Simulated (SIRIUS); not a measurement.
HfB:

```
CELL_PARAMETERS angstrom
0.00000 2.31000 2.31000
2.31000 0.00000 2.31000
2.31000 2.31000 0.00000
ATOMIC_POSITIONS crystal
Hf 0.49679 0.51141 0.50846
B 0.99035 0.99461 0.99282
```

The cell isn't the ideal one: atoms moved at random.

```yaml
Program: SIRIUS 7.12.0
Task: relaxation of the atoms
Functional: PBE
Potentials_or_basis: all-electron FP-LAPW
Cutoff: 246 eV
Basis: apw+lo standard
k_mesh: 6 × 6 × 6
Occupations: fermi-dirac, width 0.05 eV
Spin: no spin polarisation
```

At the start: volume 12.33 Å³/atom.

**Question.** Where does the relaxation end?

**Answer.** Over 4 steps the energy falls by 33.6 meV/atom; space group Fm-3m (No. 225, to 0.05 Å).

Step by step:
```
step  energy change (eV)  largest force (eV/Å)
   1              0.0000                1.2932
   2             -0.0390                0.8269
   3             -0.0671                0.0348
   4             -0.0671                0.0005
```

Final structure:
```yaml
crystal:
  lattice:
    - [0.00000, 2.31000, 2.31000]
    - [2.31000, 0.00000, 2.31000]
    - [2.31000, 2.31000, 0.00000]
  atoms:
    - { symbol: Hf, position: [0.49357, 0.50301, 0.50064] }
    - { symbol: B, position: [0.99358, 0.00300, 0.00063] }
```

Caveat: the k mesh is coarse (spacing up to 0.39 Å⁻¹), so the values aren't converged.

Time and hardware: the PBE relaxation behind this (2 atoms in its input) took 7.4 min on one thread of Intel Xeon Platinum 8375C (Ice Lake). The host was shared with other jobs, which can slow a run.
